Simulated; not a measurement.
Crystal: K.

```
K
1.0
     0.00000    3.39187    3.39187
     3.39187    0.00000    3.39187
     3.39187    3.39187    0.00000
K
1
Direct
  0.00000 0.00000 0.00000
```

This isn't the form of K at room conditions, which is bcc.

```yaml
Program: an electronic-structure code
Task: single point
Functional: PBE
Potentials_or_basis: built-in PAW
Cutoff: "420 eV (not typed: the program's choice for these potentials)"
k_mesh: 7 × 7 × 7
Occupations: fermi-dirac, width 0.05 eV
Spin: no spin polarisation
```

On this cell: pressure -0.2 GPa; band gap on the k mesh none (metal or under the smearing width).

The same run follows on a disturbed copy (cell strained at random at fixed volume):

```xyz
1
Lattice="0.0372 3.4688 3.2843 3.3559 0.0121 3.3095 3.4063 3.5444 -0.0384" Properties=species:S:1:pos:R:3 pbc="T T T"
K     0.0197   -0.0036   -0.0017
```

**Question.** What changes?

**Answer.** The energy (extrapolated to zero smearing) moves by +2.0 meV/atom; pressure -0.2 GPa; band gap on the k mesh none (metal or under the smearing width).

Stress tensor (GPa, compression positive):
```
-0.15 -0.07  0.02
-0.07 -0.28  0.06
 0.02  0.06 -0.13
```

Time and hardware: of two timed runs behind this (PBE single point), the shorter took 0.79 s of wall time and the longer 3.3 s, on 2 threads of Arm Neoverse V1. Launch command: `dft run input.yaml --threads 2 --pin off --max-ram 5120MiB --backend cpu --events-out ev --progress --plain --runs-dir out`. The hosts were shared, and the program was a development build.
